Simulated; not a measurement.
**Relaxing praseodymium (dhcp)**

The calculation used DFT, PBE, plane waves (420 eV) with PAW, scalar-relativistic.

k-point mesh 10×10×3, Fermi-Dirac smearing 0.05 eV, starting moments 2.00 ×4 μB. Cell and atoms relax.

Starting structure:

```xyz
4
Lattice="3.6725 0.0000 0.0000 -1.8363 3.1805 0.0000 0.0000 0.0000 11.8354" Properties=species:S:1:pos:R:3 pbc="T T T"
Pr    0.0000    0.0000    0.0000
Pr    0.0000    0.0000    5.9177
Pr    0.0000    2.1203    8.8765
Pr    1.8363    1.0602    2.9588
```

Task: The pressure at the start is -1.0 GPa. By how much does the volume change?

Result: From 34.56 to 32.38 Å³ per atom, -6.3 %. The final cell has a = 3.578 Å, c = 11.686 Å (c/a = 3.266).

Task: How much energy does the relaxation gain?

Result: 7.7 meV per atom.

Task: Which magnetic state does it end in?

Result: ferromagnetic, net 2.58 μB per atom; moments 2.38 ×2, 2.36 ×2 μB.

The f occupation was not exhaustively searched.

The PBE relaxation behind this (4 atoms in its input) took 65 s (wall time) on 4 threads (processor not recorded). The program was a development build.
